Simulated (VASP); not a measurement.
Here is a VASP 6.6.1 calculation.

Contents of INCAR:

```
PREC = Accurate ; ENCUT = 520
EDIFF = 1E-7 ; ISMEAR = -1
SIGMA = 0.05 ; LREAL = F
LASPH = T ; NELM = 150
ALGO = Normal ; ISIF = 2
LWAVE = F ; LCHARG = F
ISPIN = 2 ; MAGMOM = 5 0
LORBIT = 11 ; LMAXMIX = 6
GGA = PS ; NBANDS = 24
```

Contents of KPOINTS:

```
regular mesh
0
Gamma
  9 9 9
```

Contents of POSCAR:

```
DyN
1.0
    0.0000000000      2.4525000000      2.4525000000
    2.4525000000      0.0000000000      2.4525000000
    2.4525000000      2.4525000000      0.0000000000
Dy N
1 1
Direct
    0.0000000000      0.0000000000      0.0000000000
    0.5000000000      0.5000000000      0.5000000000
```

The input KPOINTS_OPT:

```
path GXWKGLUWLK,UX
10
line-mode
reciprocal
 0.0000000000  0.0000000000  0.0000000000  G
 0.5000000000  0.0000000000  0.5000000000  X

 0.5000000000  0.0000000000  0.5000000000  X
 0.5000000000  0.2500000000  0.7500000000  W

 0.5000000000  0.2500000000  0.7500000000  W
 0.3750000000  0.3750000000  0.7500000000  K

 0.3750000000  0.3750000000  0.7500000000  K
 0.0000000000  0.0000000000  0.0000000000  G

 0.0000000000  0.0000000000  0.0000000000  G
 0.5000000000  0.5000000000  0.5000000000  L

 0.5000000000  0.5000000000  0.5000000000  L
 0.6250000000  0.2500000000  0.6250000000  U

 0.6250000000  0.2500000000  0.6250000000  U
 0.5000000000  0.2500000000  0.7500000000  W

 0.5000000000  0.2500000000  0.7500000000  W
 0.5000000000  0.5000000000  0.5000000000  L

 0.5000000000  0.5000000000  0.5000000000  L
 0.3750000000  0.3750000000  0.7500000000  K

 0.6250000000  0.2500000000  0.6250000000  U
 0.5000000000  0.0000000000  0.5000000000  X
```

Potentials or basis: VASP PAW PBE potentials, release 64 (Dy, N).

Command:

```bash
$ cat potpaw_PBE.64/Dy/POTCAR potpaw_PBE.64/N/POTCAR > POTCAR
$ mpirun -np 1 vasp_std > vasp.out
```

(1) Estimate the net moment.

(2) Predict the pressure.

## Answers

(1) 5.02 μB per cell.

(2) -9.5 GPa.

Caveat: the magnetic or orbital state may not be the lowest; the PAW data sets were made with another functional, which shifts forces and pressure a little.

Timing: the PBEsol band structure behind this (2 atoms in its input) took 3.8 min on one MPI rank of AMD EPYC 9R45 (Zen 5). The host was shared, so the time is rough.
